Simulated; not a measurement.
**LuC2 under changes of volume**

One of the cells (12.838 Å³/atom); the others are scaled copies at fixed shape and fractional positions:

```
Lu C
1.0
    -1.78296    1.78296    3.02895
     1.78296   -1.78296    3.02895
     1.78296    1.78296   -3.02895
Lu C
1 2
Cartesian
  0.0000 0.0000 0.0000
  0.0000 0.0000 2.3751
  0.0000 0.0000 3.6828
```

The cell comes from a database or a generator and needn't be the stable form of this composition.

- Program: an electronic-structure code
- Functional: PBEsol
- Potentials or basis: all-electron LAPW, scalar-relativistic
- Cutoff: 621 eV (chosen from the basis error)
- Basis error allowed: 0.001 eV/atom
- k mesh: 10 × 10 × 10
- Occupations: fermi-dirac, width 0.05 eV
- Spin: no spin polarisation

| volume (Å³/atom) | energy over the lowest point (meV/atom) | pressure (GPa) | largest force (eV/Å) |
| --- | --- | --- | --- |
| 12.068 | 5.34 | 5.3 | 1.343 |
| 12.325 | 0.00 | 1.5 | 0.867 |
| 12.582 | 0.47 | -2.0 | 0.421 |
| 12.838 | 6.20 | -5.1 | 0.004 |
| 13.095 | ? | ? | ? |
| 13.352 | 31.42 | -10.4 | 0.751 |
| 13.609 | 50.06 | -12.7 | 1.094 |

Task: What does the run at 13.095 Å³/atom give?

Result: Energy over the lowest point 16.67 meV/atom; pressure -7.9 GPa; largest force 0.386 eV/Å.

Worked out: A Birch-Murnaghan fit of order 3 (a polynomial in V^(-2/3)) to the other rows has its minimum at 12.43 Å³/atom with B0 = V·E''(V) = 168 GPa and B' = 4.0 at fixed shape and positions, which overstates the stiffness. It gives 16.66 meV/atom at 13.095 Å³/atom, against the run's 16.67, and -dE/dV = -7.9 GPa, against -7.9.

Energies are extrapolated to zero smearing.

Caveats: forces of over 1 eV/Å show positions far from the minimum, so gaps and moduli don't describe the material at rest (some runs).

Timing: 7 timed runs behind this (PBEsol single point; inputs of 3 atoms) needed 39 to 40 s of wall time each (median 39 s), on 2 threads of Arm Neoverse V2. Launch command: `dft run input.yaml --threads 2 --pin off --max-ram 8192MiB --backend cpu --events-out ev --progress --plain --runs-dir out`. The hosts were shared, and the program was a development build.
